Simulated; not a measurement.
Geometry optimisation: input, command and trajectory.

```yaml
crystal:
  lattice:
    - [0.0, -5.5595712058, 0.0]
    - [4.8147298984, -2.7797856029, 0.0]
    - [0.0, -1.8531904019, 6.5223825334]
  atoms:
    - { symbol: W, position: [0.6659989048, 0.6666666667, 0.0020032857] }
    - { symbol: W, position: [0.3326655714, 0.3333333333, 0.0020032857] }
    - { symbol: W, position: [0.9993322381, 1.0, 0.0020032857] }
    - { symbol: Se, position: [0.2498749183, 0.6666666667, 0.250375245] }
    - { symbol: Se, position: [0.916541585, 0.3333333333, 0.250375245] }
    - { symbol: S, position: [0.5832082517, 1.0, 0.250375245] }
    - { symbol: S, position: [0.4154261769, 0.6666666667, 0.7537214693] }
    - { symbol: Se, position: [0.0820928436, 0.3333333333, 0.7537214693] }
    - { symbol: S, position: [0.7487595102, 0.0, 0.7537214693] }
basis:
  ecutwfc: 420
kpoints:
  mp_grid: { grid: [6, 6, 4] }
hamiltonian:
  xc: pbesol
scf:
  occupations: { method: gaussian, width: 0.02 }
output:
  forces: true
  stress: true
  eigenvalues: true
relax:
  adjacent_minimum: "off"
  f_tol: 0.015
  max_steps: 60
  cell: { stress_tol: 0.15 }
```

```bash
dft run input.yaml --threads 2 --pin off --max-ram 5120MiB --backend cpu --events-out ev --progress --plain --runs-dir out
```

Method: DFT PBEsol, scalar-relativistic, plane waves, PAW.

Of 6 frames 5 are shown, positions in Å and forces in eV/Å; the SCF threshold varies from step to step. Steps run on the plane waves of an earlier cell, with a Pulay correction in the pressure. The basis is chosen afresh for the last frame, the zero of the energies, and at times for earlier ones too; energy and pressure step there, also at an unchanged geometry.

```xyz
9
Lattice="0.0000 -5.5596 0.0000 4.8147 -2.7798 0.0000 0.0000 -1.8532 6.5224" Properties=species:S:1:pos:R:3:forces:R:3 pbc="T T T" step=1 free_energy_over_end_meV_per_atom=41.56 pressure_GPa=0.61
W     3.2098   -5.5596    0.0131    1.5048    0.0084   -0.9159
W     1.6049   -2.7798    0.0131   -0.7434   -1.3097   -0.9112
W     4.8147   -8.3394    0.0131   -0.7615    1.3014   -0.9153
Se    3.2098   -3.7064    1.6330    0.0052   -0.0030    1.4253
Se    1.6049   -6.4862    1.6330    0.0002    0.0062    1.4830
S     4.8147   -6.4862    1.6330   -0.0021   -0.0015   -1.1973
S     3.2098   -5.5596    4.9161    0.0026   -0.0014    1.2131
Se    1.6049   -2.7798    4.9161   -0.0054   -0.0029   -1.4236
S     0.0000   -5.5596    4.9161   -0.0005    0.0025    1.2420
9
Lattice="0.0003 -5.5528 0.0011 4.8087 -2.7767 -0.0011 -0.0021 -1.8522 6.5203" Properties=species:S:1:pos:R:3:forces:R:3 pbc="T T T" step=2 free_energy_over_end_meV_per_atom=7.57 pressure_GPa=-0.83
W     3.2241   -5.5529   -0.0172   -0.3025   -0.0119    0.4214
W     1.5947   -2.7929   -0.0156    0.1361    0.2750    0.4657
W     4.7993   -8.3131   -0.0169    0.1680   -0.2620    0.4315
Se    3.2076   -3.7029    1.7427    0.0222   -0.0115   -0.5931
Se    1.6033   -6.4770    1.7327    0.0036    0.0227   -0.8384
S     4.8086   -6.4783    1.5066   -0.0019   -0.0005    0.2898
S     3.2035   -5.5546    4.9984    0.0039   -0.0025   -0.2456
Se    1.5993   -2.7790    4.7625   -0.0301   -0.0125    0.6064
S    -0.0018   -5.5534    4.9868    0.0007    0.0031   -0.5378
9
Lattice="0.0005 -5.5710 0.0057 4.8244 -2.7860 -0.0074 -0.0137 -1.8637 6.5082" Properties=species:S:1:pos:R:3:forces:R:3 pbc="T T T" step=3 free_energy_over_end_meV_per_atom=0.38 pressure_GPa=-0.48
W     3.2559   -5.5719   -0.0122   -0.0759    0.0129    0.0560
W     1.5896   -2.8207   -0.0040    0.0401    0.0694    0.0428
W     4.8042   -8.3213   -0.0102    0.0409   -0.0847    0.0513
Se    3.2239   -3.7170    1.7061   -0.0111    0.0158   -0.0411
Se    1.6119   -6.4934    1.6732    0.0047   -0.0207   -0.0567
S     4.8242   -6.4989    1.5432    0.0157    0.0074   -0.0337
S     3.1998   -5.5782    4.9797   -0.0120   -0.0085   -0.0419
Se    1.5868   -2.7979    4.8166    0.0112    0.0146    0.0101
S    -0.0131   -5.5771    4.9428   -0.0137   -0.0063    0.0132
9
Lattice="-0.0008 -5.5529 0.0173 4.8084 -2.7758 -0.0388 -0.0645 -1.8713 6.5137" Properties=species:S:1:pos:R:3:forces:R:3 pbc="T T T" step=4 free_energy_over_end_meV_per_atom=0.10 pressure_GPa=0.11
W     3.2365   -5.5521   -0.0222   -0.0021   -0.0003   -0.0114
W     1.5868   -2.8045   -0.0118    0.0134   -0.0028    0.0108
W     4.7900   -8.3011   -0.0288    0.0115    0.0086    0.0022
Se    3.2247   -3.6978    1.6919   -0.0170   -0.0026   -0.0062
Se    1.6186   -6.4704    1.6811   -0.0105   -0.0067   -0.0086
S     4.8221   -6.4734    1.5179   -0.0111   -0.0040   -0.0137
S     3.1254   -5.5780    4.9624   -0.0011    0.0065    0.0004
Se    1.5191   -2.8035    4.8035    0.0081    0.0024    0.0107
S    -0.0799   -5.5767    4.9589    0.0088   -0.0012    0.0157
9
Lattice="-0.0010 -5.5542 0.0078 4.8103 -2.7763 -0.0234 -0.0372 -1.8605 6.5241" Properties=species:S:1:pos:R:3:forces:R:3 pbc="T T T" step=6 free_energy_over_end_meV_per_atom=0.00 pressure_GPa=0.03
W     3.2375   -5.5529   -0.0197    0.0041   -0.0004    0.0072
W     1.5883   -2.8053   -0.0087   -0.0020    0.0012   -0.0048
W     4.7922   -8.3031   -0.0225   -0.0062    0.0042   -0.0026
Se    3.2186   -3.7023    1.6989   -0.0036    0.0013   -0.0060
Se    1.6125   -6.4744    1.6766   -0.0041   -0.0035   -0.0091
S     4.8159   -6.4769    1.5266    0.0032   -0.0032   -0.0124
S     3.1599   -5.5639    4.9788    0.0071   -0.0032    0.0142
Se    1.5538   -2.7907    4.8194    0.0051    0.0015    0.0095
S    -0.0445   -5.5645    4.9641   -0.0036    0.0019    0.0040
```

Time: 4.2 min on 2 threads of Intel(R) Xeon(R) Platinum 8488C (Sapphire Rapids), on a shared host, peak memory 0.94 GiB.

Spin–orbit coupling is left out, which can shift energies with elements as heavy as these. The cell holds layers, and where no dispersion correction was added their binding is poorly described.